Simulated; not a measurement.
The system is Au.

```
Au
1.0
     2.90000    0.00000    0.00000
    -1.45000    2.51147    0.00000
     0.00000    0.00000    4.88000
Au
2
Direct
  0.66667 0.33333 0.25000
  0.33333 0.66667 0.75000
```

This isn't the form of Au at room conditions, which is fcc.

Base run:

| Item | Value |
| --- | --- |
| Program | unnamed code |
| Functional | r2SCAN |
| Potentials or basis | all-electron LAPW, scalar-relativistic |
| Cutoff | 245 eV (chosen from the basis error) |
| Basis error allowed | 0.001 eV/atom |
| k mesh | 11 × 11 × 6 |
| Occupations | fermi-dirac, width 0.05 eV |
| Spin | no spin polarisation |

Its results: pressure -1.7 GPa.

Task: The run is repeated on the same cell with these changes: functional from r2SCAN to PBEsol. What comes out?

Result: Pressure -6.5 GPa.

Cost: of two timed runs behind this (inputs of 2 atoms), the shorter needed 42 s of wall time and the longer 53 s, on one thread of Arm Neoverse V1. The hosts were shared, and the program was a development build.
